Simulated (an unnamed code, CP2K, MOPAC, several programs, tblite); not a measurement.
**NbAs2 (C2/m) from semi-empirical methods to plane-wave DFT**

A 6-atom cell of NbAs2 from a published structure, relaxed with r2SCAN in the unnamed code, was computed with several methods. Space group C2/m (No. 12), monoclinic; conventional cell a = 9.374 Å, b = 3.418 Å, c = 7.838 Å, β = 119.5°, 18.22 Å³ an atom. Nb has 8 As at 2.67–2.75 Å and 1 Nb at 3.04 Å; As has 5 Nb at 2.71–2.75 Å; As has 1 As at 2.44 Å and 3 Nb at 2.67–2.69 Å. Computed at 0 K without zero-point motion; spin polarisation is off.

```yaml
crystal:
  lattice:
    - [4.68693, -1.70907, -0.00882]
    - [4.68693, 1.70907, -0.00882]
    - [-3.84613, 0.00000, 6.83000]
  atoms:
    - { symbol: Nb, position: [0.15751, 0.15751, 0.19656] }
    - { symbol: Nb, position: [0.84249, 0.84249, 0.80344] }
    - { symbol: As, position: [0.40532, 0.40532, 0.10513] }
    - { symbol: As, position: [0.59468, 0.59468, 0.89487] }
    - { symbol: As, position: [0.85946, 0.85946, 0.47130] }
    - { symbol: As, position: [0.14054, 0.14054, 0.52870] }
```

Gaps and times are for a single point on this cell; volume and bulk modulus come from each method's own relaxation or energy curve at fixed shape, which is too stiff where a cell has free coordinates or axes. Times are rough, from shared hosts (Arm Neoverse V1), and each method has its own mesh and cell size. A double dagger marks a value from a curve with shape and coordinates held. PM7 (MOPAC): levels, charges or heat of formation failed a check of plausibility, so no values are given. PM7 (MOPAC), GFN1-xTB (tblite) treat a cluster of cells at its zone centre, which samples few k points: where these miss a band edge, the gap comes out too large for that reason alone. Gaps from k meshes are read at a limited set of points (mesh, symmetry points, PBE's band edges), so each method's own least gap may be somewhat smaller. xTB and the PM methods were fitted mostly to molecules, and can miss a solid's gap by electronvolts. Minimal bases can be far off for gaps. d marks a direct gap, i an indirect one (no mark: not told apart), a dash a value that wasn't computed or didn't pass its checks.

```json
{"method": "light PBE (260 eV and a coarse mesh)", "kind": "light plane-wave", "gap (eV)": "overlap 0.23", "own volume (Å³/atom)": "–", "bulk modulus (GPa)": "–", "atoms computed": "6", "processor time": "3.9 s"}
{"method": "GFN1-xTB (tblite)", "kind": "tight binding", "gap (eV)": "0.03", "own volume (Å³/atom)": "–", "bulk modulus (GPa)": "–", "atoms computed": "72", "processor time": "–"}
{"method": "PBE", "kind": "semilocal", "gap (eV)": "overlap 0.24", "own volume (Å³/atom)": "18.38", "bulk modulus (GPa)": "135‡", "atoms computed": "6", "processor time": "27 s"}
{"method": "PBE/SZV (CP2K)", "kind": "small basis", "gap (eV)": "overlap 0.27", "own volume (Å³/atom)": "18.93‡", "bulk modulus (GPa)": "134‡", "atoms computed": "6", "processor time": "–"}
{"method": "r2SCAN", "kind": "semilocal", "gap (eV)": "overlap 0.14", "own volume (Å³/atom)": "18.22", "bulk modulus (GPa)": "144‡", "atoms computed": "6", "processor time": "63 s"}
{"method": "PBE/DZVP (CP2K)", "kind": "small basis", "gap (eV)": "overlap 0.21", "own volume (Å³/atom)": "18.50‡", "bulk modulus (GPa)": "134‡", "atoms computed": "6", "processor time": "–"}
{"method": "PM7 (MOPAC)", "kind": "semi-empirical", "gap (eV)": "–", "own volume (Å³/atom)": "–", "bulk modulus (GPa)": "–", "atoms computed": "72", "processor time": "–"}
```

Volumes against r2SCAN's: PBE +0.9 %.

Runs without a result: GFN2-xTB (tblite) (single point).

With PBE and r2SCAN the bands overlap or touch, or nearly. Semilocal functionals can close a real gap, so this doesn't show a metal; small gaps of other methods may in turn close between the points read or with spin-orbit coupling, and the solid may be a semimetal.

Spin-orbit coupling is left out.
